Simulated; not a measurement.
# MnHg: strain energy, fitted

MnHg, Pm-3m, a = 3.239 Å. The structure is a COD entry; whether it is the stable form wasn't checked. The program: PBEsol, PAW, 420 eV, Γ-centred 14×14×14 mesh on 2 atoms, Gaussian smearing 0.10 eV; collinear spin, largest moment 3.7 μB. Series: strain along c alone, the other axes held, atoms fixed by symmetry; x is the strain in per cent. y is the free energy over the unstrained cell, V0 = 16.997 Å³/atom.

| x (%) | y (meV/atom) |
| --- | --- |
| -4.5 | 11.71 |
| -3.0 | 5.00 |
| -1.5 | 1.21 |
| 0.0 | 0.00 |
| 1.5 | 0.82 |
| 3.0 | ? |
| 4.5 | 7.42 |

Problem. Fit y = c2 x² + c3 x³ to the other rows, turn c2 into a modulus, and predict the missing energy.

Solution. Least squares on the rows shown. y = 0.4732 x² − 0.02375 x³. In eV per unit strain² c2 is 4.732; this is C33 with relaxed ions (E = ½ C33 V0 ε²): 2 × 4.732 × 160.2 / (16.997) = 89 GPa. The unstrained cell keeps some stress along the strain, worth a slope of -0.13 meV/atom per %, which the form leaves out. At x = 3.0 the fit asked for gives 3.62 meV/atom. The run gave 3.32 meV/atom, so the fit is 0.30 meV/atom too high, 2.6 % of the span of the series, against an rms of 0.09 meV/atom on the fitted rows. With a term in x⁴ added, a fit to the same known rows predicts 3.67 meV/atom, no real gain.

Only parallel moments were tried here. Spin–orbit coupling is left out, which can shift energies with elements as heavy as these.

Cost: 7 of the runs behind this (PBEsol single point; inputs of 2 atoms) needed 20 to 23 s of wall time each (median 22 s), on one thread (processor not recorded). The program was a development build.
